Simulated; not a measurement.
Predict the output of the script below (unnamed code through its Python package).

Script `sio2.py`:
```python
from dataclasses import dataclass

import dft
import numpy as np


@dataclass(frozen=True)
class Settings:
    mesh: tuple[int, ...] = (6, 6, 4)
    cutoff: int = 420
    smearing: str = "fermi_dirac"
    sigma: float = 0.05
    xc: str = "pbe"
    n_empty: int = 24


cfg = Settings()

lattice = dft.Lattice.of(
    (4.91636, 0.0, 0.0),
    (-2.45818, 4.257693, 0.0),
    (0.0, 0.0, 5.4084),
)
sites = [
    ("Si", (0.46973, 0.0, 2 / 3)),
    ("Si", (0.0, 0.46973, 1 / 3)),
    ("Si", (0.53027, 0.53027, 0.0)),
    ("O", (0.41354, 0.26758, 0.78558)),
    ("O", (0.73242, 0.14596, 0.452247)),
    ("O", (0.85404, 0.58646, 0.118913)),
    ("O", (0.26758, 0.41354, 0.21442)),
    ("O", (0.14596, 0.73242, 0.547753)),
    ("O", (0.58646, 0.85404, 0.881087)),
]
xtal = dft.Crystal(lattice=lattice)
for symbol, position in sites:
    xtal = xtal.atom(symbol, position)

calculation = (
    xtal.calculation()
    .kpoints(*cfg.mesh, center="gamma")
    .basis(cfg.cutoff)
    .occupations(cfg.smearing, width=cfg.sigma)
    .functional(cfg.xc)
    .scf(extra_bands=cfg.n_empty)
    .density_of_states(projected=True, energy_step=0.05)
)
done = calculation.run(threads=1, backend="cpu")
r = done.report

dos = done.density_of_states()
energy = np.asarray(dos.energies_ev) - dos.fermi_ev
curves = {}
for site in done.projected_density_of_states().sites:
    for shell in site.shells:
        weight = sum(np.sum(curve.g_bin_mean_per_ev, axis=0) for curve in shell.curves)
        name = f"{site.species} {shell.label}"
        curves[name] = curves.get(name, 0) + weight

print("E-EF   " + " ".join(f"{name:>8s}" for name in curves))
for e in np.arange(-6, 6 + 0.1, 1.0):
    print(f"{e:5.1f}  " + " ".join(f"{np.interp(e, energy, g):8.3f}" for g in curves.values()))
```

```console
$ python sio2.py
DeckWarning: the atoms were moved onto the symmetric positions of the space group found under crystal.symmetry.tolerance 1.0e-5 (fractional; no operation is sought that the atoms, as they stand in a round, miss by more than twice it, and no atom is moved by as much as it), and the run uses the moved positions. Before [...]
E-EF      Si 3S    Si 3P     O 2S     O 2P
 -6.0     0.026    0.783    0.421    6.530
 -5.0     0.004    0.095    0.047    2.277
 -4.0     0.009    0.214    0.116    9.984
 -3.0     0.000    0.000    0.000    0.000
 -2.0     0.000    0.000    0.000    0.000
 -1.0     0.000    0.000    0.000    0.000
  0.0     0.000    0.000    0.000    0.000
  1.0     0.000    0.000    0.000    0.000
  2.0     0.000    0.000    0.000    0.000
  3.0     0.004    0.000    0.001    0.000
  4.0     0.164    0.083    0.094    0.030
  5.0     0.346    0.328    0.237    0.102
  6.0     0.283    0.766    0.295    0.157
```
(Warnings from the package without file and line, shortened.)

Semilocal gaps usually lie well under measured ones. In a crystal with a gap the Fermi level's place inside it depends on smearing and mesh. The crystal has a gap of about 5.99 eV on the mesh; bins of finite width blur the band edges. The structure is a deposited one; some such entries were measured under pressure or heat, so a shift against it needn't be the functional's error alone. Curves are summed over the cell's atoms. Only shells that the potentials hold have channels, so projections don't add up to the total, least of all where a shell is missing (p of most metals); heights and places of peaks move with the mesh. The density of states is complete only as far up as bands were computed. Hardware and time: 23 s on 1 thread of Arm Neoverse N1 (shared host), peak memory 0.42 GiB.
